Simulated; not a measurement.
Level of theory: DFT PBE, scalar-relativistic, plane waves, PAW. Settings: cutoff 420 eV, Γ-centred meshes no coarser than 0.19 Å⁻¹ for metals and 0.3 Å⁻¹ for insulators (2π included), Gaussian smearing.

Temperature and zero-point effects are left out. The comparison covers the computed candidates alone. The k mesh leaves about 4 meV/atom of noise in metals. No dispersion correction is applied, so the spacing between layers, chains or molecules is poorly fixed, and with it the volume and density (SiP2 Pbam). No run is spin-polarised.

Question: Order these relaxed structures of SiP2 by energy, lowest first, with the energy over the lowest of them.
A. Space group P6_3/mmc (No. 194), hexagonal, a = 3.327 Å, c = 9.642 Å. Si has 6 P at 2.44 Å; around P lie 3 Si at 2.44 Å and 3 P at 2.64 Å (next P at 3.01 Å).
B. Space group Pa-3 (No. 205), cubic, a = 5.743 Å. Si is coordinated by 6 P at 2.41 Å; around P lie 1 P at 2.17 Å and 3 Si at 2.41 Å.
C. Space group Pbam (No. 55), orthorhombic, a = 10.290 Å, b = 16.052 Å, c = 3.454 Å. Around Si on Wyckoff site g (4 atoms of the primitive cell) lie 4 P at 2.26–2.28 Å; Si on Wyckoff site h (4 atoms of the primitive cell) has 4 P at 2.27–2.34 Å; around P on Wyckoff site g (4 atoms of the primitive cell) lie 3 Si at 2.27 Å; around P on Wyckoff site g (4 atoms of the primitive cell) lie 2 P at 2.27 Å and 1 Si at 2.28 Å.
D. Space group P4/mmm (No. 123), tetragonal, a = 4.623 Å, c = 5.602 Å. Around Si lie 1 Si at 2.38 Å and 4 P at 2.38 Å; P has 1 P at 2.09 Å and 2 Si at 2.38 Å.
E. Space group Fd-3m (No. 227), cubic, a = 7.188 Å. Si has 12 P at 2.98 Å and 4 Si at 3.11 Å; P is coordinated by 6 P at 2.54 Å and 6 Si at 2.98 Å.

Answer: C (0 meV/atom), B (10 meV/atom), D (415 meV/atom), A (436 meV/atom), E (945 meV/atom).

Time and hardware: 7 of the runs behind this (PBE cell relaxation; inputs of 2 to 24 atoms) needed 8.6 s to 30 min of wall time each (median 85 s), on one thread of various Arm Neoverse and Intel Xeon processors (where recorded). Launch command of the longest: `dft run input.yaml --threads 1 --pin off --max-ram 2560MiB --backend cpu --events-out ev --progress --plain --runs-dir out`. Some hosts were shared, and the program was a development build.
